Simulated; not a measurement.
Stress against strain in KF

```xyz
2
Lattice="0.0000 2.6735 2.6735 2.6735 0.0000 2.6735 2.6735 2.6735 0.0000" Properties=species:S:1:pos:R:3 pbc="T T T"
K     0.0000    0.0000    0.0000
F     2.6735    2.6735    2.6735
```

Atom numbers follow the list: K1, F2.

The cell is COD entry 9008652, as deposited and not checked against the literature; nothing was relaxed.

Method: DFT, PBEsol, all-electron LAPW, scalar-relativistic.

Numerical set-up: a Γ-centred 9×9×9 k mesh, Fermi–Dirac smearing of 0.01 eV, basis error target 1 meV/atom, no spin polarisation.

The strain is applied along the Cartesian axes of the cell as listed (γ is the engineering shear, twice εxy = εyz = εzx). Fractional coordinates are held (clamped ions).

σ is the change of stress from the unstrained cell, whose pressure is -0.72 GPa (positive in compression); in σ tension is positive, so slopes are stress–strain coefficients at that pressure.

Only quantities that a quadratic follows smoothly over the whole series are listed; rougher ones are left out.

```csv
γ,σxy (GPa)
-0.0200,-0.26
0.0000,0.00
0.0100,0.14
0.0200,0.29
```

(1) Fit the series and read off the stiffness at zero strain.

(2) One run, at γ = -0.0100, is withheld. Predict its row.

Results:

(1) Least-squares fits y = p0 + p1 x + p2 x² to the rows give σxy (GPa): p1 = 13.7, p2 = 39. So C44 (clamped ions) = 14 GPa.

(2) The fits give -0.13; the run gave -0.14.

Timing: 5 timed runs behind this (inputs of 2 atoms) took 8.9 to 12 s of wall time each (median 10 s), on one thread of Arm Neoverse V2 or Intel Xeon Platinum 8375C (Ice Lake). Launch command: `dft run input.yaml --threads 1 --pin off --max-ram 3072MiB --backend cpu --events-out ev --progress --plain --runs-dir out`. The hosts were shared, and the program was a development build.
